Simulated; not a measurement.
# Ga2AsP: how settings move the results

The task here is to estimate one member of a computed series from the others.

Method: DFT PBEsol, scalar-relativistic, plane waves, PAW for the base; runs at other levels say so in their headings and inputs.

## The system as given

Symmetry: R3m, No. 160, trigonal system. Conventional cell: a = 3.930 Å, b = 3.930 Å, c = 19.252 Å, α = 90.00°, β = 90.00°, γ = 120.00°. Around Ga (site symmetry 3m) lie 3 P at 2.39 Å and 1 As at 2.45 Å. Around Ga (site symmetry 3m) lie 1 P at 2.36 Å and 3 As at 2.42 Å. P (site symmetry 3m) is surrounded by 4 Ga at 2.36 to 2.39 Å. Around As (site symmetry 3m) lie 4 Ga at 2.42 to 2.45 Å.

Coordinates:

```cif
data_structure
_symmetry_space_group_name_H-M 'P 1'
_symmetry_Int_Tables_number 1
_cell_length_a 6.8066
_cell_length_b 6.8066
_cell_length_c 6.8066
_cell_angle_alpha 33.561
_cell_angle_beta 33.561
_cell_angle_gamma 33.561
_cell_volume 85.84
loop_
_atom_site_label
_atom_site_type_symbol
_atom_site_fract_x
_atom_site_fract_y
_atom_site_fract_z
_atom_site_occupancy
Ga1 Ga 0.99756 0.99756 0.99756 1
Ga2 Ga 0.50249 0.50249 0.50249 1
P1 P 0.62502 0.62502 0.62502 1
As1 As 0.12493 0.12493 0.12493 1
```

The structure comes from the Materials Project (structure only); it is used as listed.

Set-up of the first run:

Contents of input.yaml:

```yaml
crystal:
  lattice:
    - [1.965109438, 1.134556463, 6.4172648725]
    - [-1.965109438, 1.134556463, 6.4172648725]
    - [0.0, -2.2691129261, 6.4172648725]
  atoms:
    - { symbol: Ga, position: [0.9975557, 0.9975557, 0.9975557] }
    - { symbol: Ga, position: [0.50249104, 0.50249104, 0.50249104] }
    - { symbol: P, position: [0.62501978, 0.62501978, 0.62501978] }
    - { symbol: As, position: [0.12493347, 0.12493347, 0.12493347] }
basis:
  ecutwfc: 420
kpoints:
  mp_grid: { grid: [6, 6, 6] }
hamiltonian:
  xc: pbesol
scf:
  occupations: { method: gaussian, width: 0.1 }
output:
  forces: true
  stress: true
  eigenvalues: true
```

On the command line:

```bash
dft run input.yaml --threads 1 --pin off --max-ram 2560MiB --backend cpu --events-out ev --progress --plain --runs-dir out
```

Among the steps run: A first look at the start; The base run; Relaxation, functional: LDA; Relaxing with functional PBEsol; Relaxation, functional: PBE; Relaxation, functional: r2SCAN.

One of the session's tables, all rows but one given; the rest of the session is left out.

It belongs to the step «The sweep of the functional of a full relaxation side by side». 

```
functional  a (Å)   c (Å)  volume (Å³/atom)  gap on the mesh (eV)
       LDA      ?       ?                 ?                     ?
    PBEsol  3.922  19.226             21.34                  0.96
       PBE  3.976  19.494             22.24                  0.73
    r2SCAN  3.929  19.264             21.46                  1.46
```

**Question.** Estimate the row for LDA.

The run gave: a (Å): 3.886; c (Å): 19.049; volume (Å³/atom): 20.76; gap on the mesh (eV): 1.03. In the column «a (Å)» it is the lowest.

Wall times with 4 atoms in the input, where recorded: PBEsol single point (2 runs), 9.4 to 46 s each; PBEsol cell relaxation, 2.6 min; LDA cell relaxation, 3.4 min; PBE cell relaxation, 3.5 min; r2SCAN cell relaxation, 3.7 min. They ran on one thread of Intel Xeon Platinum 8375C (Ice Lake) or Intel Xeon Platinum 8488C (Sapphire Rapids). The times give a sense of scale, and aren't a controlled comparison. The hosts were shared, so the times are rough. The program was a development build.
